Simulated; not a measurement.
Write the native input for the program that does the following.

```yaml
Task: relaxation of cell and atoms
Functional: PBE
Potentials_or_basis: built-in PAW
Cutoff: "420 eV (not typed: the program's choice for these potentials)"
k_mesh: 8 × 8 × 8
Occupations: fermi-dirac, width 0.05 eV
Spin: no spin polarisation
```

Crystal: HgS.

```
Hg S
1.0
     0.00000    2.79076    2.79076
     2.79076    0.00000    2.79076
     2.79076    2.79076    0.00000
Hg S
1 1
Direct
  0.00000 0.00000 0.00000
  0.50000 0.50000 0.50000
```

Measurements of this composition are mostly on another form, of space group No. 152.

One way to write it, as run:

input.yaml

```yaml
crystal:
  lattice:
    - [0.0, 2.790765, 2.790765]
    - [2.790765, 0.0, 2.790765]
    - [2.790765, 2.790765, 0.0]
  atoms:
    - { symbol: Hg, position: [0.0, 0.0, 0.0] }
    - { symbol: S, position: [0.5, 0.5, 0.5] }
hamiltonian:
  xc: pbe
  pseudopotentials: { kind: paw }
kpoints:
  mp_grid: { grid: [8, 8, 8] }
scf:
  occupations: { method: fermi_dirac, width: 0.05 }
output:
  forces: true
  stress: true
  write_density: true
  write_potential: true
  elf: true
  volumetric_format: npy
relax:
  f_tol: 0.01
  max_steps: 40
  cell: { stress_tol: 0.05 }
```

Potentials or basis: built-in PAW.

Command:

```console
$ dft run input.yaml --threads 2 --pin off --max-ram 5632MiB --backend cpu --events-out ev --progress --plain --runs-dir out
```

Results of the run:

```yaml
Relaxed_volume: 21.54 Å³/atom
Relaxed_cell: a = 3.935 Å, b = 3.935 Å, c = 3.935 Å, α = 60.00°, β = 60.00°, γ = 60.00°
Space_group_after_relaxing_to_0.05_Å: Fm-3m (No. 225)
Energy_gained_by_relaxing: 0.4 meV/atom
Ionic_steps: 4
Pressure_after_relaxing: 0.0 GPa
Band_gap_on_the_k_mesh: none (metal or under the smearing width)
```

Caveat: the plane-wave basis is chosen anew once the cell has moved, so the energies of steps on either side of that aren't comparable.

Wall time 2.4 s on 2 threads of AMD EPYC 7R43 64-Core Processor (Zen 3), on a shared host, peak memory 0.35 GiB.
